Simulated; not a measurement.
# BaBiO3: field gradients at two levels of theory

Cell: a structure deposited in the COD, ions relaxed with PBE at fixed cell.

Space group C2/m (No. 12); a = 10.6206, b = 6.1322, c = 6.1851 Å, β = 125.39°.

| site | Wyckoff | site symmetry | x | y | z |
| --- | --- | --- | --- | --- | --- |
| Ba | 4i | m | 0.2493 | 0.0000 | 0.7411 |
| Bi3 | 2a | 2/m | 0.0000 | 0.0000 | 0.0000 |
| Bi4 | 2d | 2/m | 0.5000 | 0.0000 | 0.5000 |
| O5 | 4i | m | 0.2593 | 0.0000 | 0.1786 |
| O7 | 8j | 1 | 0.4550 | 0.7564 | 0.6949 |

One atom of each set is listed; the run and its k-mesh use a cell of 10 atoms with edges of 6.13, 6.13, 6.19 Å.

First run. Method: Kohn–Sham DFT, PBE, plane waves and PAW, scalar-relativistic, 420 eV cutoff, Γ-centred 9×9×9 k-points, Fermi–Dirac smearing 0.05 eV.

```tsv
site	V_zz (10²¹ V/m²)	η
Ba	-7.39	0.63
Bi3	-1.86	0.26
Bi4	-1.62	0.03
O5	10.84	0.05
O7	10.76	0.02
```

Second run. The same atoms and settings, except that the functional is r2SCAN and the cutoff is 500 eV.

**Question.** Given the first result, estimate the second.

**Answer.** 

| site | V_zz | η | change of V_zz |
| --- | --- | --- | --- |
| Ba | -7.68 | 0.63 | -0.29 |
| Bi3 | -1.81 | 0.16 | +0.05 |
| Bi4 | -1.71 | 0.03 | -0.09 |
| O5 | 11.13 | 0.06 | +0.29 |
| O7 | 11.02 | 0.02 | +0.26 |

The largest change of V_zz is on Ba, from -7.39 to -7.68. In per cent, |V_zz| changes by +4 on Ba, -3 to +6 on Bi, +2 to +3 on O (all sites that start above 0.5).

Spin–orbit coupling is left out, which by the program's warning shifts gradients at and beside heavy atoms such as Bi by some per cent, and by up to a factor of two.
For the first run: At this cell the principal stresses reach 5 GPa in size with PBE, which can matter for small gradients. With a gap of 0.18 eV under a smearing of 0.05 eV the band edges are partly filled, so small gradients can hang on the smearing and the k-mesh.
For the second run: With a gap of 0.3 eV under a smearing of 0.05 eV the band edges are partly filled, so small gradients can hang on the smearing and the k-mesh.

Time and hardware: of two timed runs behind this (inputs of 10 atoms), the shorter took 23 s of wall time and the longer 51 s, on 4 threads of AMD EPYC 9R45 (Zen 5). Launch command: `dft run input.yaml --threads 4 --pin off --max-ram 8192MiB --backend cpu --events-out ev --progress --plain --runs-dir out`. The hosts were shared with other jobs. The program was a development build.
